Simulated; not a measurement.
A run of the program is set up as follows.

Contents of input.yaml:

```yaml
crystal:
  lattice:
    - [0.0, 3.0393308489, 3.0393308489]
    - [3.0393308489, 0.0, 3.0393308489]
    - [3.0393308489, 3.0393308489, 0.0]
  atoms:
    - { symbol: Lu, position: [0.0, 0.0, 0.0] }
    - { symbol: Sb, position: [0.5, 0.5, 0.5] }
hamiltonian:
  xc: pbe
  pseudopotentials: { kind: paw }
kpoints:
  mp_grid: { grid: [8, 8, 8] }
scf:
  occupations: { method: gaussian, width: 0.027 }
output:
  forces: true
  stress: true
  eigenvalues: true
  write_density: true
  write_potential: true
  elf: true
  volumetric_format: npy
```

Potentials or basis: built-in PAW.

Launch:

```bash
$ dft run input.yaml --threads 2 --pin off --max-ram 5632MiB --backend cpu --events-out ev --progress --plain --runs-dir out
```

(1) What does it give for the band gap on the k mesh?

(2) Estimate the pressure.

## Answers

(1) none (metal or under the smearing width).

(2) 0.5 GPa.

The PBE single point behind this (2 atoms in its input) took 0.95 s (wall time) on 2 threads of Intel Xeon 6975P-C (Granite Rapids), with a peak memory of 0.43 GiB. The host was shared, so the time is rough. The program was a development build.
